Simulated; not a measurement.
These are results of an electronic-structure code, DFT PBE, scalar-relativistic, plane waves, PAW, and for the lanthanide a 4f-in-core norm-conserving potential, not measurements. Cutoff 660 eV, Γ-centred meshes of about 0.25 Å⁻¹ or finer for metals and 0.3 Å⁻¹ for insulators (2π included), Gaussian smearing. No spin polarisation. Cell and atoms relax within the symmetry of the start, first on a coarse mesh.

One candidate of a structure search for NdAlO3 was a random cell (P6_3mc), with a guessed size:

```
Nd Al O
1.0
     5.67046    0.00000    0.00000
    -2.83523    4.91076    0.00000
     0.00000    0.00000    6.29590
Nd Al O
2 2 6
Cartesian
  0.0000 3.2738 0.1777
  2.8352 1.6369 3.3257
  0.0000 0.0000 5.7260
  0.0000 0.0000 2.5780
  4.6408 0.5945 3.1871
  2.8352 3.7218 3.1871
  1.0296 0.5945 3.1871
  -1.8056 4.3163 0.0391
  0.0000 1.1889 0.0391
  1.8056 4.3163 0.0391
```

Problem. Where does the relaxation end?

Solution. It goes from P6_3mc at 17.5 Å³/atom to P6_3mc at 12.2 Å³/atom. Conventional cell: a = 5.396 Å, c = 4.833 Å. Nd is surrounded by 3 O at 2.36 Å, 6 O at 2.80 Å and 3 Al at 3.15 Å; around Al lie 6 O at 1.89–1.91 Å, 2 Al at 2.42 Å and 3 Nd at 3.15 Å; around O lie 2 Al at 1.89–1.91 Å, 1 Nd at 2.36 Å, 2 O at 2.55 Å and 2 Nd at 2.80 Å.

```yaml
crystal:
  lattice:
    - [5.39603, 0.00000, 0.00000]
    - [-2.69802, 4.67310, 0.00000]
    - [0.00000, 0.00000, 4.83317]
  atoms:
    - { symbol: Nd, position: [0.33333, 0.66667, 0.32099] }
    - { symbol: Nd, position: [0.66667, 0.33333, 0.82099] }
    - { symbol: Al, position: [0.00000, 0.00000, 0.71920] }
    - { symbol: Al, position: [0.00000, 0.00000, 0.21920] }
    - { symbol: O, position: [0.84264, 0.15737, 0.47206] }
    - { symbol: O, position: [0.84264, 0.68527, 0.47206] }
    - { symbol: O, position: [0.31473, 0.15737, 0.47206] }
    - { symbol: O, position: [0.15737, 0.84264, 0.97206] }
    - { symbol: O, position: [0.15737, 0.31473, 0.97206] }
    - { symbol: O, position: [0.68527, 0.84264, 0.97206] }
```

Problem. Compare it with the best structure found for NdAlO3 at this level.

Solution. It lies 218 meV/atom above the lowest cell, into which a cell as deposited in COD also relaxes. Space group R-3c (No. 167), trigonal, a = 5.382 Å, c = 13.006 Å. Around Nd lie 3 O at 2.40 Å, 6 O at 2.68 Å, 3 O at 2.99 Å and 8 Al at 3.25–3.29 Å; Al is surrounded by 6 O at 1.92 Å and 8 Nd at 3.25–3.29 Å; O has 2 Al at 1.92 Å, 1 Nd at 2.40 Å, 8 O at 2.68–2.74 Å and 2 Nd at 2.68 Å. Counting O atoms around Al and Nd (those within 1.25 times the shortest such distance or 1.15 times the sum of covalent radii, 1.27 where that leaves under three; a plus sign parts nearer from farther groups), the guess's end has Nd 3+6, Al 6 and the lowest cell has Nd 3+6+3, Al 6. The lowest cell has 10.9 Å³/atom and a gap of 4.43 eV on its mesh, against a gap of 4.22 eV for the guess's end.

Kohn–Sham gaps at this level usually fall short of measured ones. The guess's end is held by its symmetry and can be a saddle point. Forms with larger cells weren't tried and may lie lower. Some types were kept out of the candidates beforehand, so the set may lack a known form.

The lanthanide is trivalent by construction, without f bands, f moments or other valences.

Run times: 5 of the runs behind this (PBE cell relaxation; inputs of 10 atoms) needed 82 s to 2.4 min of wall time each (median 1.8 min), on one thread of Arm Neoverse V1. Launch command: `dft run input.yaml --threads 1 --pin off --max-ram 2816MiB --backend cpu --events-out ev --progress --plain --runs-dir out`. The hosts were shared, and the program was a development build.
